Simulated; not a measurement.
Rough cost of magnetic runs on Zr (P63/mmc), 1 thread of Arm Neoverse V2, on a shared host.

```
CELL_PARAMETERS angstrom
3.23200 0.00000 0.00000
-1.61600 2.79899 0.00000
0.00000 0.00000 5.14700
ATOMIC_POSITIONS crystal
Zr 0.33333 0.66667 0.25000
Zr 0.66667 0.33333 0.75000
```

```json
{"run": "PAW: total moment held at 1.8 μB", "functional, mesh": "r²SCAN, 12×12×7", "k points solved": "76", "bands": "17", "iterations": "13", "wall time (s)": "25", "peak memory (GiB)": "0.49"}
{"run": "PAW: total moment held at 2.4 μB", "functional, mesh": "r²SCAN, 12×12×7", "k points solved": "76", "bands": "18", "iterations": "14", "wall time (s)": "21", "peak memory (GiB)": "0.49"}
{"run": "PAW: field of 200 T on the spins", "functional, mesh": "r²SCAN, 12×12×7", "k points solved": "76", "bands": "17", "iterations": "17", "wall time (s)": "24", "peak memory (GiB)": "0.49"}
{"run": "LAPW: no spin polarisation", "functional, mesh": "r²SCAN, 12×12×7", "k points solved": "76", "bands": "27", "iterations": "8", "wall time (s)": "16", "peak memory (GiB)": "0.45"}
{"run": "PAW: field of 1000 T on the spins", "functional, mesh": "r²SCAN, 12×12×7", "k points solved": "76", "bands": "17", "iterations": "15", "wall time (s)": "21", "peak memory (GiB)": "0.49"}
{"run": "LAPW: total moment held at 0 μB", "functional, mesh": "r²SCAN, 12×12×7", "k points solved": "76", "bands": "27", "iterations": "8", "wall time (s)": "19", "peak memory (GiB)": "0.65"}
{"run": "LAPW: total moment held at 3.2 μB", "functional, mesh": "r²SCAN, 12×12×7", "k points solved": "76", "bands": "29", "iterations": "13", "wall time (s)": "42", "peak memory (GiB)": "0.69"}
{"run": "PAW: total moment held at 0 μB", "functional, mesh": "r²SCAN, 12×12×7", "k points solved": "76", "bands": "16", "iterations": "7", "wall time (s)": "9.1", "peak memory (GiB)": "0.47"}
{"run": "LAPW: field of 3000 T on the spins", "functional, mesh": "r²SCAN, 12×12×7", "k points solved": "76", "bands": "27", "iterations": "16", "wall time (s)": "47", "peak memory (GiB)": "0.69"}
```

Problem. Roughly how much dearer is an iteration by LAPW than by PAW among the runs with the first row's mesh and spin treatment (collinear)?

Solution. About 2.1 times (medians of wall time over iterations; times from a shared host are rough).
